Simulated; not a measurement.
# LuTe: the cost of one run

Program: an electronic-structure code. Level of theory: DFT LDA, with the methods named in each step. These are calculated values, not measurements.

1 further run of the same task is left out (it didn't finish).

## Step 1: Starting point

The structure is hexagonal, space group P-6m2 (No. 187). Conventional cell: a = 4.005 Å, b = 4.005 Å, c = 3.968 Å, α = 90.00°, β = 90.00°, γ = 120.00°. Lu (site symmetry -6m2) is surrounded by 6 Te at 3.05 Å. Around Te (site symmetry -6m2) lie 6 Lu at 3.05 Å.

Structure file:

```xyz
2
Lattice="4.0052 0.0000 0.0000 -2.0026 3.4686 0.0000 0.0000 0.0000 3.9683" Properties=species:S:1:pos:R:3 pbc="T T T"
Lu    0.0000    0.0000    1.9841
Te    2.0026    1.1562    0.0000
```

Atoms are numbered in the order of the input: Lu1, Te2.

## Step 2: Free moments, LAPW

Contents of input.yaml:

```yaml
crystal:
  lattice:
    - [4.005174693, 0.0, 0.0]
    - [-2.0025873465, 3.4685830307, 0.0]
    - [0.0, 0.0, 3.96829586]
  atoms:
    - { symbol: Lu, position: [0.0, 0.0, 0.5], spin: 1.0 }
    - { symbol: Te, position: [0.6666666667, 0.3333333333, 0.0] }
magnetization:
  spin_polarized: true
kpoints:
  mp_grid: { grid: [10, 10, 8] }
scf:
  occupations: { method: fermi_dirac, width: 0.08 }
  lower_state_search: "off"
hamiltonian:
  xc: lda
  pseudopotentials: { kind: all_electron, lapw: { basis_error: 0.001 } }
output:
  forces: true
  stress: true
  eigenvalues: false
  populations: true
```

Launch:

```console
> dft run input.yaml --threads 1 --pin off --max-ram 3072MiB --backend cpu --events-out ev --progress --plain --runs-dir out
```

What time and memory should one allow on 1 thread of Arm Neoverse V1, shared host?

About 2.7 min, with a peak of 0.57 GiB.
